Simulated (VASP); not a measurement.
# SrPb3 (Pm-3m) in VASP: a series of runs

Runs on SrPb3. Level: PBE. Tasks: single point.

All numbers are computed with VASP 6.6.1; they aren't measurements. Logs are shortened: lines on timing, memory, paths and dates and some standing lists are left out, and cuts for length are marked.

## Step 1: The structure

The structure is cubic, space group Pm-3m (No. 221). Conventional cell: a = 5.053 Å, b = 5.053 Å, c = 5.053 Å, α = 90.00°, β = 90.00°, γ = 90.00°. Sr (site symmetry m-3m) is surrounded by 12 Pb at 3.57 Å. Pb (site symmetry 4/mmm) has 8 Pb at 3.57 Å and 4 Sr at 3.57 Å as nearest neighbours.

## Step 2: Single point, PBE

Contents of INCAR:

```
ALGO = Fast ; EDIFF = 1E-6
ENCUT = 520 ; GGA = PE
ISIF = 2 ; ISMEAR = 0
LASPH = True ; LCHARG = False
LREAL = False ; LWAVE = False
NBANDS = 34 ; NELM = 100
PREC = Accurate ; SIGMA = 0.1
```

Contents of KPOINTS:

```
k-points
0
Gamma
  8 8 8
```

Contents of POSCAR:

```
SrPb3
1.0
    5.0529209914      0.0000000000      0.0000000000
    0.0000000000      5.0529209914      0.0000000000
    0.0000000000      0.0000000000      5.0528828460
Sr Pb
1 3
Direct
    0.0000000000      0.0000000000      0.0000000000
    0.5000000000      0.5000000000      0.0000000000
    0.0000000000      0.5000000000      0.5000000000
    0.5000000000      0.0000000000      0.5000000000
```

Potentials or basis: VASP PAW PBE potentials, release 64 (Sr_sv, Pb_d).

Run with:

```sh
> cat potpaw_PBE.64/Sr_sv/POTCAR potpaw_PBE.64/Pb_d/POTCAR > POTCAR
> mpirun -np 1 vasp_std > vasp.out
```

OUTCAR:

```text
EDIFF = 1E-6
   ENCUT = 520
   GGA = PE
   ISIF = 2
   ISMEAR = 0
   LASPH = True
   LREAL = False
   NELM = 100
   PREC = Accurate

 ion  position               nearest neighbor table
   1  0.000  0.000  0.000-   3 3.57   4 3.57   3 3.57   4 3.57   3 3.57   3 3.57   4 3.57   4 3.57
                             2 3.57   2 3.57   2 3.57   2 3.57
   2  0.500  0.500  0.000-   3 3.57   4 3.57   3 3.57   4 3.57   4 3.57   4 3.57   3 3.57   3 3.57
                             1 3.57   1 3.57   1 3.57   1 3.57
   3  0.000  0.500  0.500-   1 3.57   2 3.57   1 3.57   2 3.57   1 3.57   1 3.57   2 3.57   2 3.57
                             4 3.57   4 3.57   4 3.57   4 3.57
   4  0.500  0.000  0.500-   1 3.57   2 3.57   1 3.57   2 3.57   2 3.57   2 3.57   1 3.57   1 3.57
                             3 3.57   3 3.57   3 3.57   3 3.57

  LATTYP: Found a simple cubic cell.
 ALAT       =     5.0529209914

  Lattice vectors:

 A1 = (   5.0529209914,   0.0000000000,   0.0000000000)
 A2 = (   0.0000000000,   5.0529209914,   0.0000000000)
 A3 = (   0.0000000000,   0.0000000000,   5.0528828460)

Analysis of symmetry for initial positions (statically):
=====================================================================
 Subroutine PRICEL returns:
 Original cell was already a primitive cell.

 Routine SETGRP: Setting up the symmetry group for a
 simple cubic supercell.

 Subroutine GETGRP returns: Found 48 space group operations
 (whereof 48 operations were pure point group operations)
 out of a pool of 48 trial point group operations.

The static configuration has the point symmetry O_h .

Analysis of symmetry for dynamics (positions and initial velocities):
=====================================================================
 Subroutine PRICEL returns:
 Original cell was already a primitive cell.

 Routine SETGRP: Setting up the symmetry group for a
 simple cubic supercell.

 Subroutine GETGRP returns: Found 48 space group operations
 (whereof 48 operations were pure point group operations)
 out of a pool of 48 trial point group operations.

The dynamic configuration has the point symmetry O_h .

 Subroutine INISYM returns: Found 48 space group operations
 (whereof 48 operations are pure point group operations),
 and found     1 'primitive' translations

----------------------------------------------------------------------------------------

                                     Primitive cell

  volume of cell :     129.0103

  direct lattice vectors                    reciprocal lattice vectors
     5.052920991  0.000000000  0.000000000     0.197905331  0.000000000  0.000000000
     0.000000000  5.052920991  0.000000000     0.000000000  0.197905331  0.000000000
     0.000000000  0.000000000  5.052882846     0.000000000  0.000000000  0.197906825

  length of vectors
     5.052920991  5.052920991  5.052882846     0.197905331  0.197905331  0.197906825

  position of ions in fractional coordinates (direct lattice)
     0.000000000  0.000000000  0.000000000
     0.500000000  0.500000000  0.000000000
     0.000000000  0.500000000  0.500000000
     0.500000000  0.000000000  0.500000000

  ion indices of the primitive-cell ions
   primitive index   ion index
                 1           1
                 2           2
                 3           3
                 4           4

----------------------------------------------------------------------------------------

 KPOINTS: k-points

Automatic generation of k-mesh.
 Grid dimensions read from file:
 generate k-points for:    8    8    8

 Generating k-lattice:

  Cartesian coordinates                     Fractional coordinates (reciprocal lattice)
     0.024738166  0.000000000  0.000000000     0.125000000  0.000000000  0.000000000
     0.000000000  0.024738166  0.000000000     0.000000000  0.125000000  0.000000000
     0.000000000  0.000000000  0.024738353     0.000000000  0.000000000  0.125000000

  Length of vectors
     0.024738166  0.024738166  0.024738353

  Shift w.r.t. Gamma in fractional coordinates (k-lattice)
     0.000000000  0.000000000  0.000000000

 Subroutine IBZKPT returns following result:
 ===========================================

 Found     35 irreducible k-points:

 Following reciprocal coordinates:
            Coordinates               Weight
  0.000000  0.000000  0.000000      1.000000
  0.125000  0.000000  0.000000      6.000000
  0.250000  0.000000  0.000000      6.000000
  0.375000  0.000000  0.000000      6.000000
  0.500000  0.000000  0.000000      3.000000
  0.125000  0.125000  0.000000     12.000000
[... 16 lines left out ...]
  0.375000  0.375000  0.125000     24.000000
  0.500000  0.375000  0.125000     24.000000
 [... further k-points ...]
   k-points           NKPTS =     35   k-points in BZ     NKDIM =     35   number of bands    NBANDS=     34
   number of dos      NEDOS =    301   number of ions     NIONS =      4
   total plane-waves  NPLWV =  64000
   dimension x,y,z NGX =    40 NGY =   40 NGZ =   40
   dimension x,y,z NGXF=    80 NGYF=   80 NGZF=   80
   ions per type =               1   3
   NGX,Y,Z   is equivalent  to a cutoff of  13.16, 13.16, 13.16 a.u.
   NGXF,Y,Z  is equivalent  to a cutoff of  26.32, 26.32, 26.32 a.u.
 SYSTEM =  unknown system
   PREC   = accura    normal or accurate (medium, high low for compatibility)
   ISTART =      0    job   : 0-new  1-cont  2-samecut
   ICHARG =      2    charge: 1-file 2-atom 10-const
   ISPIN  =      1    spin polarized calculation?
   LNONCOLLINEAR =      F non collinear calculations
   LSORBIT =      F    spin-orbit coupling
   LASPH  =      T    aspherical Exc in radial PAW
   ENCUT  =  520.0 eV  38.22 Ry    6.18 a.u.   9.40  9.40  9.40*2*pi/ulx,y,z
   NELM   =    100;   NELMIN=  2; NELMDL= -5     # of ELM steps
   EDIFF  = 0.1E-05   stopping-criterion for ELM
   LREAL  =      F    real-space projection
   EDIFFG = 0.1E-04   stopping-criterion for IOM
   NSW    =      0    number of steps for IOM
   IBRION =     -1    ionic relax: 0-MD 1-quasi-New 2-CG
   NFREE  =      0    steps in history (QN), initial steepest desc. (CG)
   ISIF   =      2    stress and relaxation
   ISYM   =      2    0-nonsym 1-usesym 2-fastsym
   POTIM  = 0.5000    time-step for ionic-motion
   TEBEG  =    0.0;   TEEND  =   0.0 temperature during run
   PSTRESS=    0.0 pullay stress
   NELECT =      52.0000    total number of electrons
   NUPDOWN=      -1.0000    fix difference up-down
   EMIN   =  10.00;   EMAX   =-10.00  energy-range for DOS
   EFERMI =   0.00;   METHOD = LEGACY
   ISMEAR =     0;   SIGMA  =   0.10  broadening in eV -4-tet -1-fermi 0-gaus
   EFERMI_NEDOS =   21; number of points for ismear=-14 and -15
   IALGO  =     68    algorithm
   IMIX   =      4    mixing-type and parameters
     AMIX     =   0.40;   BMIX     =  1.00
     AMIX_MAG =   1.60;   BMIX_MAG =  1.00
  volume/ion in A,a.u.               =      32.25       217.65
  Fermi-wavevector in a.u.,A,eV,Ry     =   1.209301  2.285248 19.897292  1.462410
  Thomas-Fermi vector in A             =   2.344883
   LORBIT       =      0    0 simple, 1 ext, 2 COOP (PROOUT), +10 PAW based schemes
   GGA     = PE    functional components
   LHFCALC =     F    Hartree Fock is set to
   AEXX    =    0.0000 exact exchange contribution
   IVDW    =     0    specifies the selected vdW correction
   LEPSILON=     F    determine dielectric tensor
   LRPA    =     F    only Hartree local field effects (RPA)
 non-spin polarized calculation
 RMM-DIIS sequential band-by-band and
 Gauss-broadening in eV      SIGMA  =   0.10
  energy-cutoff  :      520.00
  volume of cell :      129.01
 maximum number of plane-waves:      3514
 NGX is ok and might be reduce to    40
   NGX = 19   NGY = 19   NGZ = 19

 number of electron      52.0000009 magnetization

 Free energy of the ion-electron system (eV)
  ---------------------------------------------------
  ext. energy  EPLUGINS =         0.00000000
  ---------------------------------------------------
  free energy    TOTEN  =       -13.75115057 eV

  energy without entropy =      -13.74391046  energy(sigma->0) =      -13.74753051

 E-fermi :   5.8365     XC(G=0):  -9.6925

 val. band max:        5.7910805418   @ k =   0.3750   0.2500   0.0000
 cond. band min:       5.8563108404   @ k =   0.2500   0.0000   0.0000
 fundamental gap:      0.0652302986
 Fermi energy:         5.8365492564

 k-point     1 :       0.0000    0.0000    0.0000
  band No.  band energies     occupation
      1     -29.9259      2.00000
      2     -11.9743      2.00000
      3     -11.9742      2.00000
      4     -11.9742      2.00000
      5     -11.1777      2.00000
      6     -11.1777      2.00000
[... 26 lines left out ...]
     33       8.8987      0.00000
     34       8.8987      0.00000

 k-point     2 :       0.1250    0.0000    0.0000
  band No.  band energies     occupation
      1     -29.9258      2.00000
      2     -11.9849      2.00000
      3     -11.9800      2.00000
      4     -11.9799      2.00000
      5     -11.1757      2.00000
      6     -11.1645      2.00000
[... 26 lines left out ...]
     33       9.5091      0.00000
     34       9.5327      0.00000

 k-point     3 :       0.2500    0.0000    0.0000
  band No.  band energies     occupation
      1     -29.9256      2.00000
      2     -12.0099      2.00000
      3     -11.9933      2.00000
      4     -11.9932      2.00000
      5     -11.1708      2.00000
      6     -11.1274      2.00000
[... 26 lines left out ...]
     33       9.4698      0.00000
     34       9.4699      0.00000
[... 704 lines left out ...]
 k-point    23 :       0.3750    0.3750    0.1250
  band No.  band energies     occupation
      1     -29.9248      2.00000
      2     -12.0371      2.00000
      3     -12.0179      2.00000
      4     -12.0127      2.00000
      5     -11.1058      2.00000
      6     -11.0890      2.00000
[... 26 lines left out ...]
     33      10.2614      0.00000
     34      10.4153      0.00000

 k-point    24 :       0.5000    0.3750    0.1250
  band No.  band energies     occupation
      1     -29.9247      2.00000
      2     -12.0349      2.00000
      3     -12.0210      2.00000
      4     -12.0147      2.00000
      5     -11.0919      2.00000
      6     -11.0840      2.00000
[... 26 lines left out ...]
     33      10.3551      0.00000
     34      10.4451      0.00000

 [... further k-points ...]
[... 5 lines left out ...]
  --------------------------------------------------------------------------------------
  -------------------------------------------------------------------------------------
  Total       -0.0073159     -0.0073159     -0.0073158      0.0000000     -0.0000000      0.0000000
  in kB       -0.0908557     -0.0908557     -0.0908543      0.0000000     -0.0000000      0.0000000
  external PRESSURE =      -0.0908552 kB  Pullay stress =       0.0000000 kB

 VOLUME and BASIS-vectors are now :
 -----------------------------------------------------------------------------
  energy-cutoff  :      520.00
  volume of cell :      129.01
      direct lattice vectors                 reciprocal lattice vectors
     5.052920991  0.000000000  0.000000000     0.197905331  0.000000000  0.000000000
     0.000000000  5.052920991  0.000000000     0.000000000  0.197905331  0.000000000
     0.000000000  0.000000000  5.052882846     0.000000000  0.000000000  0.197906825

 POSITION                                       TOTAL-FORCE (eV/Angst)
 -----------------------------------------------------------------------------------
      0.00000      0.00000      0.00000         0.000000      0.000000      0.000000
      2.52646      2.52646      0.00000         0.000000      0.000000      0.000000
      0.00000      2.52646      2.52644         0.000000      0.000000      0.000000
      2.52646      0.00000      2.52644         0.000000      0.000000      0.000000
 -----------------------------------------------------------------------------------
    total drift:                               -0.000000     -0.000000     -0.000000

  FREE ENERGIE OF THE ION-ELECTRON SYSTEM (eV)
  ---------------------------------------------------
  free  energy   TOTEN  =       -13.7511505654 eV

  energy  without entropy=      -13.7439104579  energy(sigma->0) =      -13.74753051
```

It took 4 min on 1 thread of Intel Xeon Platinum 8488C (Sapphire Rapids), shared host; peak memory 0.32 GiB.

What came out:

```yaml
Free_energy: -13.7512 eV
Pressure: 0.0 GPa
Band_gap_on_the_k_mesh: none (metal or under the smearing width)
```

(Continued in part 2 of 2.)
